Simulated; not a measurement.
# NbRu under changes of volume

One of the cells (16.139 Å³/atom); the others are scaled copies at fixed shape and fractional positions:

```
Ru Nb
1.0
     3.18400    0.00000    0.00000
     0.00000    3.18400    0.00000
     0.00000    0.00000    3.18400
Ru Nb
1 1
Cartesian
  1.5920 1.5920 1.5920
  0.0000 0.0000 0.0000
```

| Item | Value |
| --- | --- |
| Program | unnamed code |
| Functional | PBE |
| Potentials or basis | built-in PAW |
| Cutoff | 420 eV (not typed: the program's choice for these potentials) |
| k mesh | 8 × 8 × 8 |
| Occupations | fermi-dirac, width 0.05 eV |
| Spin | no spin polarisation |

```csv
volume (Å³/atom),energy over the lowest point (meV/atom),pressure (GPa)
15.171,31.93,13.7
15.494,10.58,7.9
15.817,0.30,2.6
16.139,0.00,-2.1
16.462,?,?
16.785,25.40,-10.1
17.108,49.38,-13.5
```

What does the run at 16.462 Å³/atom give?

Energy over the lowest point 8.67 meV/atom; pressure -6.3 GPa.

Worked out: A Birch-Murnaghan fit of order 3 (a polynomial in V^(-2/3)) to the other rows has its minimum at 15.99 Å³/atom with B0 = V·E''(V) = 231 GPa and B' = 4.3. It gives 8.66 meV/atom at 16.462 Å³/atom, against the run's 8.67, and -dE/dV = -6.4 GPa, against -6.3.

Energies are extrapolated to zero smearing.

Timing: 7 timed runs behind this (PBE single point; inputs of 2 atoms) took 0.85 to 1.4 s of wall time each (median 1 s), on one thread of Intel Xeon at 2.3 GHz. Launch command: `dft run input.yaml --threads 1 --pin off --max-ram 3584MiB --backend cpu --events-out ev --progress --plain --runs-dir out`. The hosts were shared, and the program was a development build.
